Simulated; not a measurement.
Crystal: AlIr.

```
CELL_PARAMETERS angstrom
2.99455 0.00000 0.00000
0.00000 2.99455 0.00000
0.00000 0.00000 2.99455
ATOMIC_POSITIONS crystal
Ir 0.50000 0.50000 0.50000
Al 0.00000 0.00000 0.00000
```

The cell comes from a database or a generator and needn't be the stable form of this composition.

Base run:

* Program: an electronic-structure code
* Functional: PBEsol
* Potentials or basis: built-in PAW
* Cutoff: 420 eV
* Density cutoff: 1680 eV
* k mesh: 9 × 9 × 9
* Occupations: fermi-dirac, width 0.05 eV
* Spin: no spin polarisation

Its results: band gap on the k mesh none (metal or under the smearing width); pressure -1.5 GPa.

Q: The run is repeated on the same cell with these changes: functional from PBEsol to LDA. What comes out?

A: Band gap on the k mesh none (metal or under the smearing width); pressure -6.4 GPa.

LDA binds more tightly than PBEsol, so the same cell stands under less pressure.

Caveats: the PAW data sets come from PBE, with cores solved anew for the run's functional, which leaves a small shift of forces and pressure.

Not every run made on this cell is shown here.

Wall-clock times with 2 atoms in the input: PBEsol band structure, 1.1 s; LDA band structure, 1.9 s. They ran on 2 threads of Intel Xeon at 2.7 GHz. This isn't a like-for-like benchmark. The hosts were shared with other jobs. The program was a development build.
